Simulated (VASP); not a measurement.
Input of a VASP 6.6.1 run:

Contents of INCAR:

```
SYSTEM = GaAs
PREC = Accurate
ENCUT = 600
EDIFF = 1E-7
ISMEAR = -1
SIGMA = 0.05
LREAL = .FALSE.
LASPH = .TRUE.
NELM = 80
ALGO = Normal
ISIF = 3
LWAVE = .FALSE.
LCHARG = .FALSE.
METAGGA = TPSS
LMIXTAU = .TRUE.
IBRION = 2
NSW = 40
EDIFFG = -0.01
```

KPOINTS

```
regular mesh
0
G
  8 8 4
  0 0 0
```

The input POSCAR:

```
GaAs
1.0
    3.9935904432      0.0000000000      0.0000000000
   -1.9967952216      3.4585507761      0.0000000000
    0.0000000000      0.0000000000      6.5861091900
As Ga
2 2
Direct
    0.6666666667      0.3333333333      0.8740159000
    0.3333333333      0.6666666667      0.3740159000
    0.6666666667      0.3333333333      0.4999841000
    0.3333333333      0.6666666667      0.9999841000
```

Potentials or basis: VASP PAW PBE potentials, release 64 (As, Ga_d).

The run is started by

```console
$ cat potpaw_PBE.64/As/POTCAR potpaw_PBE.64/Ga_d/POTCAR > POTCAR
$ mpirun -np 1 vasp_std > vasp.out
```

Q: What does it give for the relaxed cell?

A: a = 4.024 Å, b = 4.024 Å, c = 6.627 Å, α = 90.00°, β = 90.00°, γ = 120.00°.

Q: Predict the space group after relaxing (to 0.05 Å).

A: P6_3mc (No. 186).

Forces in eV/Å, atoms in the order of the input:
```
As   0.000  0.000  0.005
As   0.000  0.000  0.005
Ga   0.000  0.000 -0.005
Ga   0.000  0.000 -0.005
```

Caveat: the PAW data sets were made with another functional, which shifts forces and pressure a little.

Run time: the TPSS cell relaxation behind this (4 atoms in its input) needed 20 min on one MPI rank of AMD EPYC 7R13 (Zen 3). The host was shared with other jobs.
